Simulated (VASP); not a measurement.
Input of a VASP 6.6.1 run:

The input INCAR:

```
  ALGO = Fast
  EDIFF = 1E-7
  EDIFFG = -0.004
  ENCUT = 600
  GGA = PS
  IBRION = 2
  ISIF = 3
  ISMEAR = 0
  LASPH = T
  LCHARG = F
  LREAL = F
  LWAVE = F
  NELM = 60
  NSW = 80
  PREC = Accurate
  SIGMA = 0.1
```

Contents of KPOINTS:

```
k-points
0
Gamma
  15 15 4
```

File POSCAR:

```
Ti2AlC
1.0
    3.0574483800      0.0000000000      0.0000000000
   -1.5287241900      2.6478279600      0.0000000000
    0.0000000000      0.0000000000     13.6859801900
Ti Al C
4 2 2
Direct
    0.3333333300      0.6666666700      0.0840131100
    0.6666666700      0.3333333300      0.5840131100
    0.6666666700      0.3333333300      0.9159868900
    0.3333333300      0.6666666700      0.4159868900
    0.3333333300      0.6666666700      0.7500000000
    0.6666666700      0.3333333300      0.2500000000
    0.0000000000      0.0000000000      0.0000000000
    0.0000000000      0.0000000000      0.5000000000
```

Potentials or basis: VASP PAW PBE potentials, release 64 (Ti_sv, Al, C).

Launch:

```sh
$ cat potpaw_PBE.64/Ti_sv/POTCAR potpaw_PBE.64/Al/POTCAR potpaw_PBE.64/C/POTCAR > POTCAR
$ mpirun -np 1 vasp_std > vasp.out
```

(1) Predict the relaxed volume.

(2) Predict the band gap on the k mesh.

(3) Predict the space group after relaxing (to 0.05 Å).

Results:

(1) 13.62 Å³/atom.

(2) none (metal or under the smearing width).

(3) P6_3/mmc (No. 194).

Caveat: the PAW data sets were made with another functional, which shifts forces and pressure a little.

Timing: the PBEsol cell relaxation behind this (8 atoms in its input) took 60 min (wall time) on one MPI rank of Intel Xeon 6975P-C (Granite Rapids). The host was shared with other jobs.
